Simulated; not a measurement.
# NbB2: response to strain, part 2 of 2

NbB2 is deformed so: equal xx and yy strain of -2 %. What stress and forces result, by LAPW, PAW and all-electron datasets made for the crystal?

DFT PBEsol; a database cell (COD). «Crystal datasets» are all-electron PAW datasets made for this crystal. Earlier steps stand in the parts before.

### 5 All-electron PAW on datasets made for the crystal

File input.yaml:

```yaml
crystal:
  lattice:
    - [3.0478004219, 0.0, 0.0]
    - [-1.523900211, 2.639472591, 0.0]
    - [0.0, 0.0, 3.27]
  atoms:
    - { symbol: Nb, position: [0.0, 0.0, 0.0] }
    - { symbol: B, position: [0.3333333333, 0.6666666667, 0.5] }
    - { symbol: B, position: [0.6666666667, 0.3333333333, 0.5] }
kpoints:
  mp_grid: { grid: [15, 15, 13] }
scf:
  occupations: { method: fermi_dirac, width: 0.08 }
hamiltonian:
  xc: pbesol
  pseudopotentials: { kind: all_electron, datasets: crystal }
output:
  forces: true
  stress: true
  eigenvalues: true
  efg: { contact_densities: true }
```

The run is started by

```sh
dft run input.yaml --threads 1 --pin off --max-ram 4096MiB --backend cpu --events-out ev --progress --plain --runs-dir out
```

The program printed:

```text
hamiltonian.pseudopotentials.datasets: crystal makes datasets for this crystal and solves the spheres of its atoms anew in each pass: cutoff 360.0 eV, the density's 1440.0 eV; for an error of 0.50 meV an atom under PBE, 1.5 meV for the cell; an energy difference from a run of another recipe may be off by several times the error for the cell, under r2SCAN by more, where some 0.1 meV an atom stays at smaller errors; B in spheres of 0.878 Å, 3 of its electrons in bands; Nb in spheres of 1.376 Å, 13 of its electrons in bands
Nb: output.efg is read without spin–orbit coupling, which moves field gradients at and beside such atoms by some per cent and up to a factor of two; PAW files take it under magnetization.noncollinear and magnetization.spin_orbit
Engine: dft
Pseudopotentials: kind: all_electron
Pseudopotential: Nb, paw, valence charge 13, recommended cutoff 360 eV (normal), Koelling and Harmon's equation, gaussian nucleus
Pseudopotential: B, paw, valence charge 3, recommended cutoff 360 eV (normal), Koelling and Harmon's equation, gaussian nucleus
Functional definition: PBEsol
  exchange = pbesol_x
  correlation = pbesol_c
Crystal: 3 atoms, lattice volume = 26.306 Å³
Basis set: ecut = 360 eV, 407 PW (Γ), exchange–correlation on 40×40×48 points (8 copies of the dense FFT grid, shifted against one another)
Bands: 14, of which v1, the nominal top of the filled ones, is band 10 counted from 1 (9 counted from 0)
Symmetry: 24 space group operations
Space group: P6/mmm (ITA 191), of the structure as read, at distance tolerance 3.0e-5 Å
k-points: 189 of 2925
Non-local potential: Nb, projectors of the file, l = 0: 2, l = 1: 2, l = 2: 2
Non-local potential: B, projectors of the file, l = 0: 1, l = 1: 1
PAW form: soft (Blöchl's): semilocal exchange-correlation on the pseudo side does not see the compensation charge
PAW one-centre angular grid: Nb, 590 points (default); XC on its mesh's 1889 points in the sphere
PAW one-centre angular grid: B, 110 points (default); XC on its mesh's 1933 points in the sphere
Initial density: superposition of atomic densities (neutral atoms: chi_scale 0, normalization atom)
Initial wavefunctions: pseudopotential atomic-orbital guess
Functional: x = pbesol(κ = 0.804, μ = 0.12345679012345678), c = pbesol(β = 0.046)
iter 1 solved again at ethr=6.20e-2 eV; its pass at ethr=1.00e-1 eV (dr2=1.18e1 eV) is discarded
SCF iter   1: F=—  HF=-105240.169824 eV  |F-HF|=—  |Δ(HF+E_count)|=         —  Δρ=1.57e-1  dr2=1.22e1  ethr=6.20e-2  ⟨swp⟩=2.0  Hψ=14147  notcnv=0
preconditioner: auto → none  [metal: Δε(μ)=0.018 eV  Ē_g=11.113 eV  σ=0.080 eV  W_gap=0.06  n_scr=8 (ndim 8)  ℏωp=24.0 eV  f_vac=0.000  D(μ)=1.02/eV (n_scr^D=8)  sad-step TF]
SCF iter   2: F=—  HF=-105237.764769 eV  |F-HF|=—  |Δ(HF+E_count)|=    2.41e0  Δρ=7.52e-2  dr2=2.77e0  ethr=6.20e-2  ⟨swp⟩=2.4  Hψ=5392  notcnv=0  defer=8
SCF iter   3: F=—  HF=-105237.234638 eV  |F-HF|=—  |Δ(HF+E_count)|=   5.30e-1  Δρ=4.03e-2  dr2=7.12e-1  ethr=1.46e-2  ⟨swp⟩=3.6  Hψ=7222  notcnv=0  defer=1
iter 4 solved again at ethr=4.00e-5 eV; its pass at ethr=3.75e-3 eV (dr2=7.60e-3 eV) is discarded
SCF iter   4: F=—  HF=-105237.135334 eV  |F-HF|=—  |Δ(HF+E_count)|=   9.93e-2  Δρ=5.54e-3  dr2=6.70e-3  ethr=4.00e-5  ⟨swp⟩=3.0  Hψ=12700  notcnv=0  defer=2
eigensolver tolerance schedule: the retry pair's looser diagonalisation over-reported the residual by 0.13 of it (diagonalisation noise at 0.13 of the residual, at the tolerance the schedule requests for it); recorded, not acted on — ethr = c·dr2/N_el stays at c = 1.0e-1
SCF iter   5: F=—  HF=-105237.141197 eV  |F-HF|=—  |Δ(HF+E_count)|=   5.86e-3  Δρ=3.38e-3  dr2=4.48e-3  ethr=3.53e-5  ⟨swp⟩=2.1  Hψ=4584  notcnv=0  defer=6
SCF iter   6: F=—  HF=-105237.141811 eV  |F-HF|=—  |Δ(HF+E_count)|=   6.14e-4  Δρ=4.78e-4  dr2=6.67e-5  ethr=2.36e-5  ⟨swp⟩=2.7  Hψ=4740  notcnv=0  defer=3
SCF iter   7: F=—  HF=-105237.141743 eV  |F-HF|=—  |Δ(HF+E_count)|=   6.79e-5  Δρ=8.29e-5  dr2=1.02e-6  ethr=3.51e-7  ⟨swp⟩=3.7  Hψ=7173  notcnv=0  defer=1
SCF iter   8: F=-105237.141743 eV  HF=-105237.141743 eV  |F-HF|=4.29e-9  |Δ(HF+E_count)|=   7.84e-7  Δρ=1.96e-5  dr2=4.25e-8  ethr=5.35e-9  ⟨swp⟩=3.0  Hψ=5328  notcnv=0  defer=1
SCF 1 converged in 8 iterations: F = -105237.141746 eV  dr2 = 4.25e-8
  Residual-converged pass: ⟨swp⟩=4.0  Hψ=6839  notcnv=0  max |occ|·‖R‖ = 6.4e-6 eV (tolerance 6.5e-6 eV)  dr2=4.08e-8  dr2_onsite=4.32e-8  max |Δocc| = 1.4e-8
SCF converged after 8 iterations
Free energy (F): -105237.141746 eV
Harris-Foulkes:  -105237.141746 eV  (|F-HF|=4.29e-9)
Internal energy: -105237.121737 eV  (E = F + TS)
E sigma→0 (E₀):  -105237.131742 eV
Entropy (-TS):   -0.020008 eV (-6.669 meV/atom)
Past the cutoff: the bands carry plane waves up to 1.75 times it, of which those up to 1.5 times it add -0.000207 eV an atom, each by itself; the spheres take 0.000138 eV an atom off the energy for waves past 1.75 times it
By the cutoff:   a pressure is off by up to 0.007 GPa (1.2 times the spheres' own share and the shells' term, over an atom's volume, and 0.004 GPa: a bound that held against runs at twice the plane waves)
Past the cutoffs: a stress includes 0.0019 GPa for waves and charges beyond them, in addition to the slope of what the spheres take
In the spheres:  the bands' charges fall short by 1.5e-6 e at most (sound up to 1e-3)
Fermi energy:    21.041572 eV
--- Per-component energies (eV) ---
  The terms above E_closure are by the made datasets' own strengths, without shells solved beside the bands.
--- Forces (eV/Å), atoms counted from 1 ---
  atom   1  Nb     0.00000000    -0.00000000     0.00000000
  atom   2  B     -0.00000000    -0.00000000     0.00000000
  atom   3  B      0.00000000     0.00000000     0.00000000
  max |Σ_I F_I| component: 1.85e-17 eV/Å
--- Stress (GPa, compression-positive) ---
       13.455621       0.000000       0.000000
        0.000000      13.455621       0.000000
        0.000000       0.000000       9.723521
  P = ⅓ Tr σ = 12.2116 GPa (122.116 kbar)
--- PAW observables at the nuclei: V_zz in 10²¹ V/m², potentials from the cell's mean, atoms counted from 1 ---
  atom   1  Nb V_zz =    +5.072517   η = 0.0000   by run symmetry: allowed
            electrostatic potential = -6143.158048 V   contact ρ = 540080.181891 e/Å³
  atom   2  B  V_zz =    +0.095738   η = 0.0000   by run symmetry: allowed
            electrostatic potential = -335.072600 V   contact ρ = 481.331446 e/Å³
  atom   3  B  V_zz =    +0.095738   η = 0.0000   by run symmetry: allowed
            electrostatic potential = -335.072600 V   contact ρ = 481.331446 e/Å³
--- Band table (eV; the first three rows and the last of 189) ---
  k-point 0: bands = ["-34.5479", "-10.7938", "-10.2737", "-10.2737", "6.4415", "16.4829", "16.5340", "16.5340", "17.8001", "22.4016", "22.4016", "24.3336", "24.3336", "25.4530"]
  k-point 1: bands = ["-34.5463", "-10.8197", "-10.2717", "-10.2717", "6.5452", "16.0947", "16.6030", "16.6030", "18.1461", "21.9882", "21.9882", "24.1074", "24.1074", "25.6570"]
  k-point 2: bands = ["-34.5418", "-10.8910", "-10.2661", "-10.2661", "6.8453", "15.3356", "16.8089", "16.8089", "18.8040", "21.2077", "21.2077", "23.4994", "23.4994", "25.6061"]
  k-point 188: bands = ["-34.3949", "-10.9771", "-10.8381", "-10.8381", "10.5917", "10.5917", "14.6657", "16.5980", "16.5980", "23.3977", "25.8712", "25.8712", "26.5614", "26.5614"]
  guard bands above this table: 0 of the run's 14 bands, where the rule asks 2: the bands that hold charge and the lowest empty level above them stay in the table. A level can be missing at the table's top as with no guard band: raise scf.n_extra_bands
```

Run time: 23 s. Hardware: 1 thread of Arm Neoverse V1, shared host; peak memory 0.57 GiB.

In short: pressure 12.21 GPa; no gap; Vzz Nb1 5.07 (η = 0.00), B2 0.10 (η = 0.00) (10²¹ V/m²).

### 6 Stress and forces compared

Stress (GPa, compression positive):

```tsv
method	xx	yy	zz	yz	xz	xy
LAPW	13.45	13.45	9.72	0.00	0.00	0.00
PAW	13.51	13.51	9.73	0.00	0.00	0.00
crystal datasets	13.46	13.46	9.72	0.00	0.00	0.00
```

| method | pressure (GPa) | Vzz Nb1 (10²¹ V/m²) | Vzz B2 (10²¹ V/m²) | SCF cycles, all passes |
| --- | --- | --- | --- | --- |
| LAPW | 12.21 | – | – | 8 |
| PAW | 12.25 | 5.10 | 0.07 | 6 |
| crystal datasets | 12.21 | 5.07 | 0.10 | 8 |

### 7 Results

This closing draws on all 2 parts.

| quantity | value |
| --- | --- |
| pressure | LAPW 12.21, PAW 12.25, crystal datasets 12.21 GPa |
| largest shear or deviatoric stress (LAPW) | 2.49 GPa |

What this shows: The largest part of the stress beyond the pressure is 2.49 GPa in size, in the zz component; the atoms are carried along and not relaxed. No run of the undeformed cell stands beside it, so the pressure holds what the given cell had before the change. PAW: stress within 0.06 GPa of LAPW. Crystal datasets: stress within 0.01 GPa of LAPW.
